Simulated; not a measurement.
**CsH: response to uniaxial strain along c**

The task here is to estimate one member of a computed series from the others.

Method: DFT PBE, scalar-relativistic, plane waves, PAW.

### The system as given

Symmetry: Fm-3m, No. 225, cubic system. The conventional cell has a = 6.433 Å, b = 6.433 Å, c = 6.433 Å, α = 90.00°, β = 90.00°, γ = 90.00°. Cs (site symmetry m-3m) is surrounded by 6 H at 3.22 Å. Around H (site symmetry m-3m) lie 6 Cs at 3.22 Å.

As a file:

```xyz
4
Lattice="3.2165 3.2165 0.0000 -3.2165 3.2165 0.0000 0.0000 0.0000 6.4330" Properties=species:S:1:pos:R:3 pbc="T T T"
Cs    0.0000    0.0000    0.0000
Cs    0.0000    3.2165    3.2165
H     0.0000    3.2165    0.0000
H     0.0000    0.0000    3.2165
```

The unstrained cell comes from an earlier run at this level (4 atoms, E(σ→0) -11373.9148 eV, gap 2.36 eV over the zone).

Set-up of the first run:

Contents of input.yaml:

```yaml
crystal:
  lattice:
    - [3.2325872301, 3.2325872301, 0.0]
    - [-3.2325872301, 3.2325872301, 0.0]
    - [0.0, 0.0, 6.3043492249]
  atoms:
    - { symbol: Cs, position: [0.0, 0.0, 0.0] }
    - { symbol: Cs, position: [0.5, 0.5, 0.5] }
    - { symbol: H, position: [0.5, 0.5, 0.0] }
    - { symbol: H, position: [0.0, 0.0, 0.5] }
basis:
  ecutwfc: 420
kpoints:
  mp_grid: { grid: [6, 6, 4] }
hamiltonian:
  xc: pbe
scf:
  occupations: { method: gaussian, width: 0.02 }
output:
  forces: true
  stress: true
  eigenvalues: true
relax:
  adjacent_minimum: "off"
  f_tol: 0.008
  max_steps: 40
  cell: { stress_tol: 0.05, fix: [c, angles] }
```

Steps of the session up to this table: At -2.0 %; The gap over the whole zone at -2.0 %; The cell strained by +2.0 %; Seeking the band edges at +2.0 %; The cell strained by -4.0 %; Seeking the band edges at -4.0 %; Strain +4.0 %; Band edges over the zone at +4.0 %; Strain -6.0 %; Seeking the band edges at -6.0 %; The cell strained by +6.0 %; Seeking the band edges at +6.0 %.

One table of the session follows, with a row left open; its other results are not shown here.

It belongs to the step «Energy, stress and gap against strain». Lengths are those of the vectors of the cell that was run; stresses in GPa:

```
strain (%)  ΔE (meV/atom)  a (Å)  b (Å)  c (Å)  gap (eV)
      -6.0            9.8  4.589  4.589  6.047      2.28
      -4.0            4.0  4.576  4.576  6.176      2.32
      -2.0            1.0  4.572  4.572  6.304      2.34
      +0.0            0.0  4.549  4.549  6.433      2.36
      +2.0              ?      ?      ?      ?         ?
      +4.0            2.8  4.527  4.527  6.690      2.38
      +6.0            5.8  4.515  4.515  6.819      2.38
```

Estimate the missing values for strain (%) = +2.0.

Worked estimate for «ΔE (meV/atom)». A straight line through the neighbours (0.0, 0.0) and (4.0, 2.8) gives 0.0 + (2.8 − 0.0) × (2.0 − 0.0) / (4.0 − 0.0) = 1.4; a parabola fitted to 4 rows on both sides gives 0.7.

The run gave: ΔE (meV/atom): 0.7; a (Å): 4.532; b (Å): 4.532; c (Å): 6.562; gap (eV): 2.37. In «ΔE (meV/atom)» the line misses by +0.7 and the parabola by 0.0.

ΔE is over the unstrained cell. Stress in GPa, positive in compression, on the Cartesian axes of the input. Gaps are Kohn-Sham gaps over the whole zone.

To keep in mind: The gap runs from 2.28 eV at -6.0 % through 2.36 to 2.38 eV at +6.0 %.

Time and hardware: 15 timed runs behind this (inputs of 2 to 4 atoms) needed 2.1 to 14 s of wall time each (median 7.8 s), on 1 to 4 threads of Arm Neoverse V1 (where recorded). For example: PBE single point (4 atoms), 3.4 s on one thread; PBE cell relaxation (7 runs, 2 to 4 atoms), 2.1 to 14 s each on 1 to 4 threads. Each time covers all that its run computed. Some hosts were shared, and the program was a development build.
